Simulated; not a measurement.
Crystal: PbO (Litharge).

```
Pb O
1.0
     3.99000    0.00000    0.00000
     0.00000    3.99000    0.00000
     0.00000    0.00000    5.01000
Pb O
2 2
Direct
  0.50000 0.00000 0.76000
  0.00000 0.50000 0.24000
  0.50000 0.50000 0.00000
  0.00000 0.00000 0.00000
```

Base run:

```yaml
Program: an electronic-structure code
Functional: r2SCAN0
Potentials_or_basis: built-in PAW
Cutoff: "500 eV (not typed: the program's choice for these potentials)"
k_mesh: 4 × 4 × 3
Occupations: fermi-dirac, width 0.05 eV
Spin: no spin polarisation
```

Its results: band gap on the k mesh 2.71 eV, indirect (least direct gap 4.22 eV); pressure -2.7 GPa; largest force 0.854 eV/Å.

Question: The run is repeated on the same cell with these changes: functional from r2SCAN0 to HSE03; cutoff from 500 eV (not typed: the program's choice for these potentials) to 420 eV (not typed: the program's choice for these potentials). What comes out?

Answer: Band gap on the k mesh 1.64 eV, indirect (least direct gap 3.00 eV); pressure -0.6 GPa; largest force 0.610 eV/Å.

Caveats: spin-orbit coupling is left out, which as a rule narrows the gap of such compounds by several tenths of an eV; the PAW data sets come from PBE, with cores solved anew for the run's functional, which leaves a small shift of forces and pressure; the thresholds are loose for stress.

Wall time of the runs with 4 atoms in the input: HSE03 band structure, 7.5 min; r2SCAN0 band structure, 11 min. They ran on 2 threads of Intel Xeon at 2.5 GHz (Skylake/Cascade Lake). The times give a sense of scale, and aren't a controlled comparison. The hosts were shared, and the program was a development build.
